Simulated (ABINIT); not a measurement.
Runs of ABINIT 10.8.3 (patched build) on AlAs. The structure is cubic, space group F-43m (No. 216). Conventional cell: a = 5.661 Å, b = 5.661 Å, c = 5.661 Å, α = 90.00°, β = 90.00°, γ = 90.00°. As (site symmetry -43m) is surrounded by 4 Al at 2.45 Å. Al (site symmetry -43m) is surrounded by 4 As at 2.45 Å. 

```csv
share of exact exchange,gap on the mesh (eV)
0.5,2.89
0.25,2.16
0.35,2.45
0.05,(b)
0.15,(a)
```

Alike in all rows: task single point; level HSE06; potentials or basis SG15 NC PBE v1.2; no spin polarisation; cell as given; k mesh 6 × 6 × 6; cutoff (eV) 816; smearing fermi-dirac 0.05 eV.

Task: Fill in the values left out.

Result: (a) 1.88; (b) 1.60.

Caveats: exact exchange is summed on a coarse mesh, which widens gaps by tenths of an eV; Libxc's HSE differs a little from that of other programs.

A k mesh can miss the band edges, and the runs leave out spin-orbit coupling on As.

Cost: 5 timed runs behind this (HSE06 single point; inputs of 2 atoms) needed 5.7 to 11 min of wall time each (median 8.8 min), on 4 MPI ranks of Arm Neoverse V1. Launch command: `mpirun --bind-to none -np 4 abinit run.abi > log 2>&1`. The hosts were shared, so the times are rough.
